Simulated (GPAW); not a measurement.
Input of a GPAW 26.7.0 run:

Contents of run.py:

```python
from ase import Atoms
from ase.dft.bandgap import bandgap
from ase.io import write
from ase.units import GPa
from gpaw import GPAW, PW, setup_paths

setup_paths.insert(0, '.')

atoms = Atoms(['Zr', 'Se', 'S'],
              cell=[[3.7500238339, 0.0, 0.0],
                    [-1.8750119169, 3.2476159049, 0.0],
                    [0.0, 0.0, 6.2348208942]],
              scaled_positions=[[0.0, 0.0, 0.01250955],
                                [0.6666666667, 0.3333333333, 0.75337843],
                                [0.3333333333, 0.6666666667, 0.23411203]],
              pbc=True)

calc = GPAW(mode=PW(600),
            xc='PBEsol',
            kpts={'size': (7, 7, 4), 'gamma': True},
            occupations={'name': 'fermi-dirac', 'width': 0.05},
            setups={'Zr': ':d,2.0'},
            nbands=24,
            convergence={'density': 1e-05, 'energy': 1e-05},
            maxiter=150,
            txt='gpaw.txt')
atoms.calc = calc
energy = atoms.get_potential_energy()
forces = atoms.get_forces()
stress = atoms.get_stress()
calc.write('gs.gpw')
write('result.traj', atoms)
print(f'Energy: {energy:.6f} eV')
print('Forces (eV/A):')
print(forces.round(4))
print('Stress (GPa):', (stress / GPa).round(3))
print('Fermi level:', round(calc.get_fermi_level(), 4), 'eV')
print(f'Gap: {bandgap(calc)[0]:.4f} eV, direct: {bandgap(calc, direct=True)[0]:.4f} eV')

path = atoms.cell.bandpath('GMKGALHA,LM,KH', npoints=80, eps=1e-4)
bs_calc = calc.fixed_density(kpts=path, symmetry='off', nbands=39,
                             convergence={'bands': 'CBM+6.0', 'eigenstates': 1e-6}, txt='bands.txt')
bs = bs_calc.band_structure()
bs.write('bs.json')
print(f'Gap on the path: {bandgap(bs_calc)[0]:.4f} eV')
```

Potentials or basis: PAW data sets generated in the run's folder for this functional, pw.

The run is started by

```console
$ gpaw-setup -f PBEsol S Se Zr
$ OMP_NUM_THREADS=1 python run.py
```

**Question.** What does it give for the band gap along the path?

**Answer.** 0.91 eV, indirect (least direct gap 1.61 eV).

**Question.** Estimate the pressure.

**Answer.** -1.0 GPa.

Levels at the corners of the path, in eV from the valence-band top:
```csv
point,band 8,band 9,band 10,band 11,band 12,band 13,band 14,band 15,band 16,band 17
Γ,-2.86,-2.86,-0.21,0.00,0.00,1.61,1.61,2.29,4.71,4.71
M,-2.92,-2.62,-2.55,-1.87,-1.18,1.05,3.27,3.51,5.29,5.37
K,-3.64,-3.26,-2.32,-2.01,-1.73,2.25,2.90,3.35,4.43,4.68
Γ,-2.86,-2.86,-0.21,0.00,0.00,1.61,1.61,2.29,4.71,4.71
A,-2.84,-2.84,-1.82,-0.10,-0.10,1.58,1.58,2.57,5.00,5.00
L,-3.41,-2.71,-2.38,-1.03,-1.01,0.91,3.26,3.51,4.98,5.12
H,-3.50,-3.38,-2.15,-1.93,-1.87,2.34,2.73,2.93,4.91,5.36
A,-2.84,-2.84,-1.82,-0.10,-0.10,1.58,1.58,2.57,5.00,5.00
L,-3.41,-2.71,-2.38,-1.03,-1.01,0.91,3.26,3.51,4.98,5.12
M,-2.92,-2.62,-2.55,-1.87,-1.18,1.05,3.27,3.51,5.29,5.37
K,-3.64,-3.26,-2.32,-2.01,-1.73,2.25,2.90,3.35,4.43,4.68
H,-3.50,-3.38,-2.15,-1.93,-1.87,2.34,2.73,2.93,4.91,5.36
```

Caveat: this functional lacks dispersion, which binds the layers, so the pressure and a relaxed spacing across them are unreliable.

Time and hardware: the PBEsol+U band structure behind this (3 atoms in its input) took 2 min of wall time on one thread of Arm Neoverse V1. The host was shared with other jobs.
